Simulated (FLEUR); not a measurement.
NbRh in FLEUR: convergence with k mesh

The system is NbRh.

```xyz
2
Lattice="2.8420 0.0000 0.0000 0.0000 2.8420 0.0000 0.0000 0.0000 3.8090" Properties=species:S:1:pos:R:3 pbc="T T T"
Rh    1.4210    1.4210    1.9045
Nb    0.0000    0.0000    0.0000
```

| Item | Value |
| --- | --- |
| Program | FLEUR MaX-R8.1 (later development tree) |
| Task | convergence study |
| Functional | PBE |
| Potentials or basis | all-electron |
| Basis | FLAPW |
| Kmax | 4.1 1/bohr |
| k mesh | 2 × 2 × 2 |
| Occupations | fermi-dirac, width 0.05 eV |
| Spin | no spin polarisation |

These are the settings of the first run; the series varies k mesh, with any setting tied to it.

Hardware: 1 thread of Arm Neoverse V2, with other jobs on the host.

```tsv
k mesh	energy less the tightest run, at zero smearing (meV/atom)	SCF cycles	CPU time (s)	peak memory (GiB)
2 × 2 × 2	-99.88	20	19	0.07
4 × 4 × 3	-14.49	20	28	0.07
5 × 5 × 4	-0.58	20	36	0.07
6 × 6 × 5	15.52	20	54	0.07
8 × 8 × 6	-0.71	20	98	0.07
9 × 9 × 7	-1.05	20	98	0.07
11 × 11 × 9	1.05	20	160	0.08
14 × 14 × 10	0.00	20	330	0.08
```

Not settled before the last step: the energy (to 1 meV/atom). Meshes of other sizes hit other points, so gaps and Fermi surfaces needn't settle smoothly. The tightest run that finished is the yardstick and may itself not be fully converged.
